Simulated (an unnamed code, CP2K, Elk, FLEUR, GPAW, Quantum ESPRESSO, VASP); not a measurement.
**ZnCu: 8 runs at one level of theory**

```
CELL_PARAMETERS angstrom
2.94500 0.00000 0.00000
0.00000 2.94500 0.00000
0.00000 0.00000 2.94500
ATOMIC_POSITIONS crystal
Zn 0.50000 0.50000 0.50000
Cu 0.00000 0.00000 0.00000
```

Alike in all runs: task equation of state; functional PBE; k mesh 9 × 9 × 9; occupations fermi-dirac, width 0.05 eV; no spin polarisation; no spin-orbit coupling.

```tsv
program and potentials	plane-wave cutoff (eV)	notes	equilibrium volume (Å³/atom)	bulk modulus (GPa)
VASP, PBE PAW files Cu, Zn, 520 eV	520	-	13.11	112.2
Elk, all-electron APW+lo, large basis	-	-	13.04	113.6
unnamed code, unnamed-code PAW (earlier soft set)	420	-	13.04	113.7
unnamed code, all-electron LAPW, scalar-relativistic	-	-	13.04	113.6
CP2K, POTENTIAL_UZH Zn GTH-PBE-q12, Cu GTH-PBE-q11; TZVP-MOLOPT-PBE-GTH basis	-	atomic basis	13.14	114.5
GPAW, GPAW PAW data sets (gpaw-data 1.2.1)	600	-	13.09	113.0
Quantum ESPRESSO, SSSP 1.3 efficiency PBE	748	-	?	?
FLEUR, all-electron, FLAPW	-	-	13.04	113.9
```

Estimate from the other rows what the run with Quantum ESPRESSO, SSSP 1.3 efficiency PBE gave.

Equilibrium volume 13.06 Å³/atom; bulk modulus 113.7 GPa. The other rows, which needn't bracket it: equilibrium volume 13.04 to 13.14; bulk modulus 112.2 to 114.5.

The unnamed code was a development build. The version of Quantum ESPRESSO was 7.5.
